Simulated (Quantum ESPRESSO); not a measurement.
CSO:

```xyz
3
Lattice="3.2940 1.9018 2.0235 -3.2940 1.9018 2.0235 0.0000 -3.8036 2.0235" Properties=species:S:1:pos:R:3 pbc="T T T"
S     0.0000    0.0000    3.2842
O     0.0000    0.0000    6.0189
C     0.0000    0.0000    4.8425
```

The cell comes from a database or a generator and needn't be the stable form of this composition.

Base run:

```yaml
Program: Quantum ESPRESSO 7.5
Functional: PBEsol
Potentials_or_basis: GBRV 1.5 PBEsol
Cutoff: 612 eV
Density_cutoff: 4898 eV
k_mesh: 7 × 7 × 7
Occupations: fermi-dirac, width 0.05 eV
Spin: no spin polarisation
```

Its results: band gap on the k mesh 4.91 eV, indirect (least direct gap 5.04 eV); pressure -0.5 GPa; largest force 0.640 eV/Å.

Task: The run is repeated on the same cell with these changes: functional from PBEsol to LDA; potentials or basis from GBRV 1.5 PBEsol to GBRV 1.5 LDA. What comes out?

Result: Band gap on the k mesh 4.79 eV, indirect (least direct gap 4.93 eV); pressure -2.2 GPa; largest force 1.101 eV/Å.

Caveats: an odd mesh through Γ misses points on the zone boundary, where band edges often lie (some runs); forces of over 1 eV/Å show positions far from the minimum, so gaps and moduli don't describe the material at rest (some runs).

Wall-clock times with 3 atoms in the input: PBEsol single point, 19 s; LDA band structure, 33 s. They ran on 2 MPI ranks of Arm Neoverse V2. Each time covers all that its run computed. The hosts were shared with other jobs, which can slow a run.
